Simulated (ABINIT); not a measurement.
NaBi:

```
Bi Na
1.0
     3.40520    0.00000    0.00000
     0.00000    3.40520    0.00000
     0.00000    0.00000    4.86714
Bi Na
1 1
Cartesian
  0.0000 0.0000 0.0000
  1.7026 1.7026 2.4336
```

The cell is a database's computed one.

Base run:

| Quantity | Value |
| --- | --- |
| Program | ABINIT 10.8.3 (patched build) |
| Functional | PBEsol |
| Potentials or basis | JTH PAW PBE v2.0 |
| Cutoff | 1088 eV |
| k mesh | 6 × 6 × 5 |
| Occupations | fermi-dirac, width 0.05 eV |
| Spin | no spin polarisation |

Its results: band gap on the k mesh none (metal or under the smearing width); pressure -0.5 GPa.

The run is repeated on the same cell with these changes: functional from PBEsol to PBE. What comes out?

Band gap on the k mesh none (metal or under the smearing width); pressure 1.0 GPa.

PBE binds less tightly than PBEsol, so the same cell stands under more pressure.

Caveats: spin-orbit coupling is left out, which moves the levels of the heavy elements; the PAW data sets were made with another functional, which shifts forces and pressure a little (some runs).

Wall times with 2 atoms in the input: PBE single point, 79 s; PBEsol single point, 86 s. They ran on one thread of Arm Neoverse V1. Launch command: `abinit run.abi > log 2>&1`. This isn't a like-for-like benchmark. The hosts were shared with other jobs.
